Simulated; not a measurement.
TlI (Pm-3m): from strained cells to moduli

```yaml
crystal:
  lattice:
    - [4.13340, 0.00000, 0.00000]
    - [0.00000, 4.13340, 0.00000]
    - [0.00000, 0.00000, 4.13340]
  atoms:
    - { symbol: Tl, position: [0.00000, 0.00000, 0.00000] }
    - { symbol: I, position: [0.50000, 0.50000, 0.50000] }
```

Computed, not measured; unless marked otherwise by PBEsol, all-electron LAPW, scalar-relativistic. k mesh 6×6×6, fixed occupations, basis error target 1 meV/atom. The cell was relaxed by PAW under this functional, which moved its volume by -5 % from the database entry's.

The cell is cubic and carries a residual pressure of 0.07 GPa at this level. Each strain component that symmetry leaves independent is applied at ±0.003, the ions relax wherever a strain frees them, and the stress (tension positive, GPa) is read. Shears are engineering strains, γ = 2ε.

```json
{"strain": "xx", "size": "-0.003", "σxx": "-0.1956", "σyy": "-0.1193", "σzz": "-0.1193", "σyz": "0.0000", "σxz": "0.0000", "σxy": "0.0000"}
{"strain": "xx", "size": "+0.003", "σxx": "0.0454", "σyy": "-0.0296", "σzz": "-0.0296", "σyz": "0.0000", "σxz": "0.0000", "σxy": "0.0000"}
{"strain": "yz", "size": "-0.003", "σxx": "-0.0744", "σyy": "-0.0742", "σzz": "-0.0742", "σyz": "-0.0265", "σxz": "0.0000", "σxy": "0.0000"}
{"strain": "yz", "size": "+0.003", "σxx": "-0.0744", "σyy": "-0.0742", "σzz": "-0.0742", "σyz": "0.0265", "σxz": "0.0000", "σxy": "0.0000"}
```

A central difference gives one constant, for example C11 ≈ (0.0454 − (-0.1956))/(0.006) = 40.2 GPa; the program then imposes the crystal's symmetry on the whole matrix.

(1) What are the independent elastic constants?

(2) Do they meet the Born conditions?

(3) What moduli does a random aggregate of grains have?

(4) With the density of 7.790 g/cm³, how fast does sound travel, and what Debye temperature follows?

(5) How far do the constants move if PAW replaces LAPW in the same cell?

(6) How do the constants change if the ions are clamped to the homogeneous strain?

(7) What happens at 5 GPa (cell relaxed there)?

Answers

(1) C11 = 40.2, C12 = 15.0, C44 = 8.8 GPa.

(2) C11 − C12 = 25.2, C11 + 2C12 = 70.1 and C44 = 8.8 GPa must all be positive, so the crystal is elastically stable; that says nothing yet of its phonons.

(3) B = (C11 + 2C12)/3 = 23.4 GPa. G_V = (C11 − C12 + 3C44)/5 = 10.3 and G_R = 5(C11 − C12)C44/(4C44 + 3(C11 − C12)) = 10.0, so G_H = 10.2 GPa. Then E = 9BG/(3B + G) = 26.7 GPa, ν = (3B − 2G)/(6B + 2G) = 0.310 and B/G = 2.29, on the ductile side of Pugh's 1.75 (a rule of thumb, made for metals; it doesn't predict ductility here).

(4) 

| direction | slow (m/s) | middle (m/s) | fast (m/s) |
| --- | --- | --- | --- |
| [100] | 1065 | 1065 | 2271 |
| [110] | 1065 | 1272 | 2161 |
| [111] | 1207 | 1207 | 2124 |

The mean of v⁻³ over directions and branches gives v_m = 1276 m/s and θ_D = (ħ/k_B) v_m (6π²n)^(1/3) = 116 K, n being atoms per volume. Young's modulus spans 24 to 32 GPa over directions, and the universal anisotropy index is 0.15.

(5) 

| constant | LAPW (GPa) | PAW (GPa) | difference |
| --- | --- | --- | --- |
| C11 | 40.2 | 40.1 | -0.1 |
| C12 | 15.0 | 14.9 | -0.1 |
| C44 | 8.8 | 8.8 | 0.0 |

(6) None moves by more than 0.3 GPa: by symmetry a homogeneous strain puts no force on these sites.

(7) The volume falls to 0.8655 of its value, and C11 = 66.9, C12 = 36.7, C44 = 20.9 GPa (slopes of the stress), in this structure whether or not another phase takes over.

Keep in mind: no spin-orbit coupling on heavy atoms; the frozen-core PAW files of the compared runs were fitted under PBE, their cores solved anew for this functional.

Run times: 4 timed runs behind this (PBEsol elastic-constant; inputs of 2 atoms) took 13 to 57 s of wall time each, on one thread of Arm Neoverse V2. Launch command: `dft run input.yaml --threads 1 --pin off --max-ram 2560MiB --backend cpu --events-out ev --progress --plain --runs-dir out`. The hosts were shared, so the times are rough. The program was a development build.
